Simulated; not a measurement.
## How EuN answers to pressure

```cif
data_structure
_symmetry_space_group_name_H-M 'Fm-3m'
_symmetry_Int_Tables_number 225
_cell_length_a 5.0140
_cell_length_b 5.0140
_cell_length_c 5.0140
_cell_angle_alpha 90.000
_cell_angle_beta 90.000
_cell_angle_gamma 90.000
_cell_volume 126.05
loop_
_atom_site_label
_atom_site_type_symbol
_atom_site_symmetry_multiplicity
_atom_site_Wyckoff_symbol
_atom_site_fract_x
_atom_site_fract_y
_atom_site_fract_z
_atom_site_occupancy
Eu1 Eu 4 a 0.00000 0.00000 0.00000 1
N1 N 4 b 0.50000 0.00000 0.00000 1
```

The runs use the primitive cell with vectors (0.000, 2.507, 2.507), (2.507, 0.000, 2.507), (2.507, 2.507, 0.000) Å, to which the k mesh refers.

The cell is COD entry 9008631, as deposited and not checked against the literature; nothing was relaxed.

Semilocal functionals without a Hubbard term describe localised f shells poorly; where the shell is localised, the real material differs.

Other magnetic orders may lie lower; this is the state that the run reached.

Spin–orbit coupling is left out, though it moves levels of the heavy atoms by tenths of an eV or more.

These are results of DFT, PBE, all-electron LAPW, scalar-relativistic, not measurements.

Sampling and basis: a Γ-centred 11×11×11 k mesh, Fermi–Dirac smearing of 0.03 eV, basis error target 0.5 meV/atom, spin-polarised from start moments Eu1 7 μB.

The cell is scaled evenly with fractional coordinates held.

| V/V(cell) | P (GPa) | cell moment (μB) |
| --- | --- | --- |
| 0.9700 | 6.27 | 6.000 |
| 1.0000 | 2.21 | 6.000 |
| 1.0300 | -1.29 | 6.000 |
| 1.0600 | -4.28 | 6.000 |

Q: From the rows at 0.9700 and 1.0300, what is the bulk modulus at the cell's volume?

A: B = −ΔP/Δln V = −[(-1.29) − (6.27)]/0.06002 = 126.0 GPa.

Q: How does the moment scale with volume?

A: dln M/dln V = ln(6.000/6.000)/0.06002 = 0.00: the moment hardly moves, as with a saturated or integer moment.

Q: Predict the row at V/V(cell) = 0.9405. How far is a linear estimate of P off?

A: P = 11.00 GPa, moment 6.000 μB. The linear estimate P(cell) − B ln(V/V(cell)) = 9.94 GPa misses by 1.06 GPa, since the modulus grows under compression.

Time and hardware: 5 timed runs behind this (inputs of 2 atoms) needed 53 to 74 s of wall time each (median 54 s), on one thread of Arm Neoverse V2. Launch command: `dft run input.yaml --threads 1 --pin off --max-ram 3072MiB --backend cpu --events-out ev --progress --plain --runs-dir out`. The hosts were shared, so the times are rough. The program was a development build.
